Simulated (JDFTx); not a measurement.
# TiCo (Pm-3m) in JDFTx: further runs

Runs on TiCo. Level: PBE+U. Tasks: single point.

Everything below comes from runs of JDFTx 1.7.0 (patched build). Logs are shortened: lines on timing, memory, paths and dates and some standing lists are left out, and cuts for length are marked. The log counts tension as positive stress, the text compression.

**1. The structure**

Symmetry: Pm-3m, No. 221, cubic system. The conventional cell has a = 2.986 Å, b = 2.986 Å, c = 2.986 Å, α = 90.00°, β = 90.00°, γ = 90.00°. Co (site symmetry m-3m) is surrounded by 8 Ti at 2.59 Å. Ti (site symmetry m-3m) has 8 Co at 2.59 Å as nearest neighbours.

The cell comes from a database or a generator and needn't be the stable form of this composition.

**2. Single point, PBE+U, collinear spin, ferromagnetic start**

The input, TiCo.in:

```
include TiCo.lattice
coords-type Lattice
include TiCo.ionpos

ion-species pseudo/Co.upf
ion-species pseudo/Ti.upf
elec-cutoff 48 384
elec-ex-corr gga-PBE
kpoint-folding 9 9 9
elec-smearing Fermi 0.0018374661
elec-n-bands 23
spintype z-spin
initial-magnetic-moments Co 2 Ti 1
elec-initial-magnetization 3 no
add-U Co d 0.220496 Ti d 0.220496
electronic-SCF nIterations 100 energyDiffThreshold 1e-09
electronic-minimize nIterations 30 energyDiffThreshold 1e-7
converge-empty-states yes
forces-output-coords Cartesian

dump-name run.$VAR
dump End Ecomponents EigStats BandEigs Kpoints Forces Stress RhoAtom
```

The input, TiCo.lattice:

```
lattice \
    5.6429319488     0.0000000000     0.0000000000 \
    0.0000000000     5.6429319488     0.0000000000 \
    0.0000000000     0.0000000000     5.6429319488
```

The input, TiCo.ionpos:

```
ion Co     0.5000000000     0.5000000000     0.5000000000 1
ion Ti     0.0000000000     0.0000000000     0.0000000000 1
```

Potentials or basis: PseudoDojo-SR-PBE-0.5-standard with smoothed tails.

Command:

```
jdftx -c 1 -i TiCo.in -o TiCo.out
```

Log:

```text
*************** JDFTx 1.7.0 (patched build) ***************

Input parsed successfully to the following command list (including defaults):
[... the input with its defaults ...]

---------- Setting up symmetries ----------

Found 48 point-group symmetries of the bravais lattice
Found 48 space-group symmetries with basis
Applied RMS atom displacement 0 bohrs to make symmetries exact.

---------- Initializing the Grid ----------
R =
[      5.64293            0            0  ]
[            0      5.64293            0  ]
[            0            0      5.64293  ]
unit cell volume = 179.686
G =
[    1.11346          0          0  ]
[          0    1.11346          0  ]
[          0          0    1.11346  ]
Minimum fftbox size, Smin = [  52  52  52  ]
Chosen fftbox size, S = [  54  54  54  ]

---------- Initializing tighter grid for wavefunction operations ----------
R =
[      5.64293            0            0  ]
[            0      5.64293            0  ]
[            0            0      5.64293  ]
unit cell volume = 179.686
G =
[    1.11346          0          0  ]
[          0    1.11346          0  ]
[          0          0    1.11346  ]
Minimum fftbox size, Smin = [  36  36  36  ]
Chosen fftbox size, S = [  36  36  36  ]

---------- Exchange Correlation functional ----------
Initalized PBE GGA exchange.
Initalized PBE GGA correlation.

---------- Setting up pseudopotentials ----------
Width of ionic core gaussian charges (only for fluid interactions / plotting) set to 0

Reading pseudopotential file 'pseudo/Co.upf':
  'Co' pseudopotential, 'PBE' functional
  Generated using ONCVPSP code by D. R. Hamann
  17 valence electrons, 4 orbitals, 6 projectors, 1001 radial grid points, with lMax = 2
    3S    l: 0   occupation:  2.0   eigenvalue: -3.763303
    3P    l: 1   occupation:  6.0   eigenvalue: -2.412101
    3D    l: 2   occupation:  7.0   eigenvalue: -0.301498
    4S    l: 0   occupation:  2.0   eigenvalue: -0.201022
  Core radius for overlap checks: 1.60 bohrs.

Reading pseudopotential file 'pseudo/Ti.upf':
  'Ti' pseudopotential, 'PBE' functional
  Generated using ONCVPSP code by D. R. Hamann
  12 valence electrons, 4 orbitals, 6 projectors, 1001 radial grid points, with lMax = 2
    3S    l: 0   occupation:  2.0   eigenvalue: -2.301740
    3P    l: 1   occupation:  6.0   eigenvalue: -1.428110
    3D    l: 2   occupation:  2.0   eigenvalue: -0.156511
    4S    l: 0   occupation:  2.0   eigenvalue: -0.164159
  Core radius for overlap checks: 1.61 bohrs.

Initialized 2 species with 2 total atoms.

Folded 1 k-points by 9x9x9 to 729 k-points.

---------- Setting up k-points, bands, fillings ----------
Reduced to 35 k-points under symmetry.
Computing the number of bands and number of electrons
Calculating initial fillings.
nElectrons:  29.000000   nBands: 23   nStates: 70

----- Setting up reduced wavefunction bases (one per k-point) -----
average nbasis = 2853.754 , ideal nbasis = 2854.107

---------- Setting up ewald sum ----------
Optimum gaussian width for ewald sums = 2.005595 bohr.
Real space sum over 1331 unit cells with max indices [  5  5  5  ]
Reciprocal space sum over 2197 terms with max indices [  6  6  6  ]

---------- Allocating electronic variables ----------
Initializing wave functions:  linear combination of atomic orbitals
Note: number of bands (23) exceeds available atomic orbitals (20)
Co (M=2) pseudo-atom majority spin occupations:   s ( 1 0.5 )  p ( 3 )  d ( 5 )
Co (M=2) pseudo-atom minority spin occupations:   s ( 1 0 )  p ( 3 )  d ( 3.5 )
Ti (M=1) pseudo-atom majority spin occupations:   s ( 1 1 )  p ( 3 )  d ( 1.5 )
Ti (M=1) pseudo-atom minority spin occupations:   s ( 1 1 )  p ( 3 )  d ( 0.5 )
	FillingsUpdate:  mu: +0.936387614  nElectrons: 29.000000  magneticMoment: [ Abs: 0.33637  Tot: +0.33375 ]
LCAOMinimize: Iter:   0  F: -177.6944500418688335  |grad|_K:  3.000e-02  alpha:  1.000e+00
	FillingsUpdate:  mu: +0.789125186  nElectrons: 29.000000  magneticMoment: [ Abs: 0.37044  Tot: +0.36998 ]
LCAOMinimize: Iter:   1  F: -196.4366094957680673  |grad|_K:  1.093e-02  alpha:  3.109e-01  linmin: -8.728e-02  cgtest:  8.654e-01
LCAOMinimize: Encountered beta<0, resetting CG.
[... 76 lines of inner loops ...]
LCAOMinimize: Iter:  29  F: -200.3923223581319633  |grad|_K:  5.116e-04  alpha:  3.429e-01  linmin:  1.061e-02  cgtest: -7.341e-02
	FillingsUpdate:  mu: +0.681148156  nElectrons: 29.000000  magneticMoment: [ Abs: 3.71634  Tot: -0.18487 ]
LCAOMinimize: Iter:  30  F: -200.3948812300086786  |grad|_K:  2.295e-04  alpha:  5.408e-01  linmin: -1.151e-02  cgtest:  9.564e-02
LCAOMinimize: None of the convergence criteria satisfied after 30 iterations.

-------- Electronic minimization -----------
Will mix electronic density at each iteration.
	FillingsUpdate:  mu: +0.681148156  nElectrons: 29.000000  magneticMoment: [ Abs: 3.71634  Tot: -0.18487 ]
	FillingsUpdate:  mu: +0.656939148  nElectrons: 29.000000  magneticMoment: [ Abs: 3.71634  Tot: -0.18487 ]
SCF: Cycle:  0   F: -200.453091690677070   dF: -5.821e-02   |Residual|: 2.647e-01   |deigs|: 5.316e-02
	FillingsUpdate:  mu: +0.642143682  nElectrons: 29.000000  magneticMoment: [ Abs: 3.69199  Tot: -0.06092 ]
SCF: Cycle:  1   F: -200.482843416699865   dF: -2.975e-02   |Residual|: 1.375e-01   |deigs|: 5.012e-02
	FillingsUpdate:  mu: +0.642071102  nElectrons: 29.000000  magneticMoment: [ Abs: 3.73277  Tot: -0.24868 ]
SCF: Cycle:  2   F: -200.495106022251804   dF: -1.226e-02   |Residual|: 9.943e-02   |deigs|: 1.746e-02
	FillingsUpdate:  mu: +0.642908937  nElectrons: 29.000000  magneticMoment: [ Abs: 3.86955  Tot: -0.35439 ]
SCF: Cycle:  3   F: -200.496733139120039   dF: -1.627e-03   |Residual|: 7.159e-02   |deigs|: 5.444e-03
	FillingsUpdate:  mu: +0.643831471  nElectrons: 29.000000  magneticMoment: [ Abs: 3.99085  Tot: -0.45278 ]
SCF: Cycle:  4   F: -200.497126872552144   dF: -3.937e-04   |Residual|: 5.861e-02   |deigs|: 2.459e-03
	FillingsUpdate:  mu: +0.643963357  nElectrons: 29.000000  magneticMoment: [ Abs: 4.25655  Tot: -0.68024 ]
SCF: Cycle:  5   F: -200.497488936224812   dF: -3.621e-04   |Residual|: 2.084e-02   |deigs|: 5.693e-03
	FillingsUpdate:  mu: +0.643551537  nElectrons: 29.000000  magneticMoment: [ Abs: 4.17400  Tot: -0.58549 ]
SCF: Cycle:  6   F: -200.497506303902981   dF: -1.737e-05   |Residual|: 1.646e-02   |deigs|: 1.843e-03
	FillingsUpdate:  mu: +0.643584735  nElectrons: 29.000000  magneticMoment: [ Abs: 4.19518  Tot: -0.59781 ]
SCF: Cycle:  7   F: -200.497536966236567   dF: -3.066e-05   |Residual|: 9.592e-03   |deigs|: 6.986e-04
	FillingsUpdate:  mu: +0.644008842  nElectrons: 29.000000  magneticMoment: [ Abs: 4.24004  Tot: -0.63189 ]
SCF: Cycle:  8   F: -200.497550236502661   dF: -1.327e-05   |Residual|: 4.122e-03   |deigs|: 1.135e-03
	FillingsUpdate:  mu: +0.643942948  nElectrons: 29.000000  magneticMoment: [ Abs: 4.22947  Tot: -0.62112 ]
SCF: Cycle:  9   F: -200.497552193825953   dF: -1.957e-06   |Residual|: 8.071e-04   |deigs|: 3.299e-04
	FillingsUpdate:  mu: +0.643923112  nElectrons: 29.000000  magneticMoment: [ Abs: 4.23188  Tot: -0.62249 ]
SCF: Cycle: 10   F: -200.497552371260895   dF: -1.774e-07   |Residual|: 4.219e-04   |deigs|: 5.160e-05
	FillingsUpdate:  mu: +0.643903660  nElectrons: 29.000000  magneticMoment: [ Abs: 4.23094  Tot: -0.62129 ]
SCF: Cycle: 11   F: -200.497552423544420   dF: -5.228e-08   |Residual|: 2.000e-04   |deigs|: 2.990e-05
	FillingsUpdate:  mu: +0.643904364  nElectrons: 29.000000  magneticMoment: [ Abs: 4.23102  Tot: -0.62127 ]
SCF: Cycle: 12   F: -200.497552440429331   dF: -1.688e-08   |Residual|: 8.387e-05   |deigs|: 1.135e-05
	FillingsUpdate:  mu: +0.643901900  nElectrons: 29.000000  magneticMoment: [ Abs: 4.23085  Tot: -0.62109 ]
SCF: Cycle: 13   F: -200.497552444421899   dF: -3.993e-09   |Residual|: 5.394e-05   |deigs|: 7.293e-06
	FillingsUpdate:  mu: +0.643902937  nElectrons: 29.000000  magneticMoment: [ Abs: 4.23096  Tot: -0.62109 ]
SCF: Cycle: 14   F: -200.497552446005955   dF: -1.584e-09   |Residual|: 1.525e-05   |deigs|: 3.856e-06
	FillingsUpdate:  mu: +0.643902856  nElectrons: 29.000000  magneticMoment: [ Abs: 4.23098  Tot: -0.62109 ]
SCF: Cycle: 15   F: -200.497552446325642   dF: -3.197e-10   |Residual|: 5.028e-06   |deigs|: 2.604e-06
	FillingsUpdate:  mu: +0.643902913  nElectrons: 29.000000  magneticMoment: [ Abs: 4.23099  Tot: -0.62109 ]
SCF: Cycle: 16   F: -200.497552446432337   dF: -1.067e-10   |Residual|: 3.413e-06   |deigs|: 2.276e-06
SCF: Converged (|Delta E|<1.000000e-09 for 2 iters).

Setting wave functions to eigenvectors of Hamiltonian
Converging empty states (this may take a while): |deigs|: 5.665e-05

# Stress tensor in Cartesian coordinates [Eh/a0^3]:
[  -0.00132538            0            0  ]
[            0  -0.00132538            0  ]
[            0            0  -0.00132538  ]

# Ionic positions in lattice coordinates:
ion Co   0.500000000000000   0.500000000000000   0.500000000000000 1
ion Ti   0.000000000000000   0.000000000000000   0.000000000000000 1

# Forces in Cartesian coordinates:
force Co   0.000000000000000   0.000000000000000   0.000000000000000 1
force Ti   0.000000000000000   0.000000000000000  -0.000000000000000 1

# Energy components:
   Eewald =     -137.8485243577485448
       EH =       54.5737081158544584
     Eloc =     -165.7246674192566616
      Enl =      -18.4729824683801453
      Exc =      -36.9636106849874793
 Exc_core =       11.5890795972105636
       KE =       92.1140508118817678
        U =        0.2355865308485940
-------------------------------------
     Etot =     -200.4973598745774552
       TS =        0.0001925718548756
-------------------------------------
        F =     -200.4975524464323371

IonicMinimize: Iter:   0  F: -200.497552446432337  |grad|_K:       -nan
IonicMinimize: None of the convergence criteria satisfied after 0 iterations.

#--- Lowdin population analysis ---
# oxidation-state Co +0.207
# magnetic-moments Co +1.975
# oxidation-state Ti +0.149
# magnetic-moments Ti -2.416

Dumping 'run.eigStats' ...
	eMin: -2.888059 at state 4 ( [ +0.000000 +0.000000 +0.444444 ] spin 1 )
	HOMO: +0.642665 at state 67 ( [ +0.333333 +0.333333 +0.444444 ] spin -1 )
	mu  : +0.643903
	LUMO: +0.647319 at state 66 ( [ +0.333333 +0.333333 +0.333333 ] spin -1 )
	eMax: +1.242232 at state 15 ( [ +0.111111 +0.111111 +0.111111 ] spin 1 )
	HOMO-LUMO gap: +0.004654
	Optical gap  : +0.019707 at state 42 ( [ +0.000000 +0.111111 +0.333333 ] spin -1 )
Done!
[note: the HOMO, LUMO and gaps printed at the end count levels as full or empty at half filling, so they show a gap where a level is partly filled]
```

It took 3 min on 1 thread of Intel Xeon 6975P-C (Granite Rapids), shared host; peak memory 0.23 GiB.

Results:

```
Free energy            : -5455.8163 eV
Pressure               : 39.0 GPa
Band gap on the k mesh : none (metal or under the smearing width)
Net moment             : -0.62 μB per cell
Absolute moment        : 4.23 μB per cell
Site moments           : Co +1.98; Ti -2.42 μB
```

Eigenvalues of the final occupation matrices:
| site | spin | trace | eigenvalues |
| --- | --- | --- | --- |
| atom 1 Co | 1 | 4.92 | 0.98 0.98 0.98 0.99 0.99 |
| atom 1 Co | 2 | 3.08 | 0.14 0.14 0.94 0.94 0.94 |
| atom 2 Ti | 1 | 0.63 | 0.09 0.09 0.15 0.15 0.15 |
| atom 2 Ti | 2 | 3.15 | 0.53 0.53 0.53 0.78 0.78 |

Caveat: the pressure on the cell as given is tens of GPa; the U is typed as a test and isn't derived for this compound. The state reached can hang on the start; a lower one may exist.

**3. Single point, PBE+U, collinear spin, ferromagnetic start**

Changes to TiCo.in since step 2:

```diff
@@ -14,3 +14,3 @@
 elec-initial-magnetization 3 no
-add-U Co d 0.220496 Ti d 0.220496
+add-U Co d 0.293995 Ti d 0.293995
 electronic-SCF nIterations 100 energyDiffThreshold 1e-09
```

TiCo.lattice is that of step 2.

TiCo.ionpos is that of step 2.

Potentials or basis: PseudoDojo-SR-PBE-0.5-standard with smoothed tails.

Command:

```
jdftx -c 1 -i TiCo.in -o TiCo.out
```

Wall time 2.6 min (1 thread of Intel Xeon 6975P-C (Granite Rapids), shared host); peak memory 0.23 GiB.

The run converged. Its results:

```yaml
Free_energy: -5453.4365 eV
Pressure: 84.0 GPa
Band_gap_on_the_k_mesh: none (metal or under the smearing width)
Net_moment: 4.62 μB per cell
Absolute_moment: 4.62 μB per cell
Site_moments: Co +1.88; Ti +2.63 μB
```

Levels at points of the mesh, in eV from the Fermi level:
Spin up:
| k point | band 14 | band 15 | band 16 | band 17 | band 18 | band 19 |
| --- | --- | --- | --- | --- | --- | --- |
| (0.00, 0.00, 0.00) | -6.07 | -0.31 | -0.31 | -0.31 | 2.98 | 2.98 |
Spin down:
| k point | band 9 | band 10 | band 11 | band 12 | band 13 | band 14 | band 15 | band 16 |
| --- | --- | --- | --- | --- | --- | --- | --- | --- |
| (0.00, 0.00, 0.00) | -8.14 | -4.58 | -4.58 | -4.58 | 1.47 | 1.47 | 5.33 | 5.33 |

Eigenvalues of the final occupation matrices:
```csv
site,spin,trace,eigenvalues
atom 1 Co,1,4.91,0.97 0.97 0.97 0.99 0.99
atom 1 Co,2,2.98,0.02 0.02 0.98 0.98 0.98
atom 2 Ti,1,2.98,0.10 0.10 0.93 0.93 0.93
atom 2 Ti,2,0.44,0.07 0.07 0.10 0.10 0.10
```

Caveat: the pressure on the cell as given is tens of GPa; the U is typed as a test and isn't derived for this compound. The state reached can hang on the start; a lower one may exist.
